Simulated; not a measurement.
Input file:

```yaml
crystal:
  lattice:
    - [4.2109987116, 0.0, 0.0]
    - [-2.1054993558, 3.6468318596, 0.0]
    - [0.0, 0.0, 4.112]
  atoms:
    - { symbol: "Y", position: [-0.0369188777, -0.0293542461, -0.0115807393] }
    - { symbol: Ga, position: [0.3333333333, 0.6666666667, 0.5] }
    - { symbol: Ga, position: [0.6666666667, 0.3333333333, 0.5] }
basis:
  ecutwfc: 420
kpoints:
  mp_grid: { grid: [12, 12, 10] }
hamiltonian:
  xc: pbe
scf:
  occupations: { method: gaussian, width: 0.1 }
output:
  forces: true
  stress: true
  eigenvalues: true
```

It can be run as
```bash
dft run input.yaml --threads 1 --pin off --backend cpu --events-out ev --progress --plain --runs-dir out  # memory cap (--max-ram) not shown
```

Level of theory: DFT PBE, scalar-relativistic, plane waves, PAW.

Part of what the program printed, abridged (final results; tables in files aren't shown):

```
SCF 1 converged in 7 iterations: F = -11416.659886 eV  dr2 = 1.53e-8
SCF converged after 7 iterations
Free energy (F): -11416.659886 eV
Harris-Foulkes:  -11416.659886 eV  (|F-HF|=1.44e-8)
Internal energy: -11416.652764 eV  (E = F + TS)
E sigma→0 (E₀):  -11416.656325 eV
Entropy (-TS):   -0.007122 eV (-2.374 meV/atom)
Fermi energy:    10.628884 eV
--- Per-component energies (eV) ---
  E_band       = -151.051972
  E_kinetic    = 538.009702
  E_local      = -4442.662391  (includes V_loc(G=0)·N_el)
  E_nonlocal   = 894.267377
  E_hartree    = 2022.260537
  E_xc         = -313.745893
  E_vxc        = -318.045567  (∫ρ·V_xc dr)
  E_paw        = -6798.042456  (= ΣΔE_a)
  E_vpaw       = -867.146844  (= ΣTr[D̂ρ^β])
  E_aug_tail   = -0.000214  (compensation charges beyond the density's cutoff)
  E_ewald      = -3316.739425
  E_smearing   = -0.007122  (= −TS)
--- Forces (eV/Å), atoms counted from 1 ---
  atom   1  Y      0.40392645     0.46109781     0.19663085
  atom   2  Ga    -0.23353090    -0.22636074    -0.09859486
  atom   3  Ga    -0.17039429    -0.23473581    -0.09803009
--- Stress (GPa, compression-positive) ---
        0.681892       0.033130       0.207736
        0.033130       0.688616       0.237385
        0.207736       0.237385       0.677716
  P = ⅓ Tr σ = 0.6827 GPa (6.827 kbar)
--- Band table (eV; the first three rows and the last of 724) ---
  k-point 0: bands = ["-31.9889", "-12.0081", "-11.9317", "-11.9285", "-4.1321", "-4.0552", "-4.0550", "-4.0062", "-4.0055", "-3.8665", "-3.8657", "-3.7407", "-3.7400", "-3.6895", "0.8630", "9.7840", "9.7890", "10.3486", "10.6598", "11.7438", "13.5828", "13.6008", "14.3790"]
  k-point 1: bands = ["-31.9885", "-12.0186", "-11.9309", "-11.9276", "-4.1303", "-4.0552", "-4.0550", "-4.0072", "-4.0065", "-3.8675", "-3.8668", "-3.7400", "-3.7393", "-3.6879", "0.9438", "9.4434", "9.8652", "9.8704", "11.3593", "11.8118", "12.9967", "13.0159", "15.0512"]
  k-point 2: bands = ["-31.9875", "-12.0460", "-11.9286", "-11.9254", "-4.1255", "-4.0550", "-4.0548", "-4.0098", "-4.0091", "-3.8702", "-3.8697", "-3.7382", "-3.7374", "-3.6837", "1.1710", "8.3254", "10.1033", "10.1085", "12.0074", "12.0858", "12.3139", "12.3366", "14.5657"]
  k-point 723: bands = ["-31.9797", "-12.0893", "-12.0130", "-11.9467", "-4.2593", "-4.2343", "-4.0619", "-4.0356", "-3.9687", "-3.8040", "-3.7381", "-3.7091", "-3.6283", "-3.6076", "3.3142", "5.3118", "8.5246", "8.9753", "9.1670", "12.5924", "14.4237", "14.5530", "14.8681"]
```

The run converged.

Timing: the PBE single point behind this (3 atoms in its input) needed 60 s (wall time) on one thread (processor not recorded). The program was a development build.
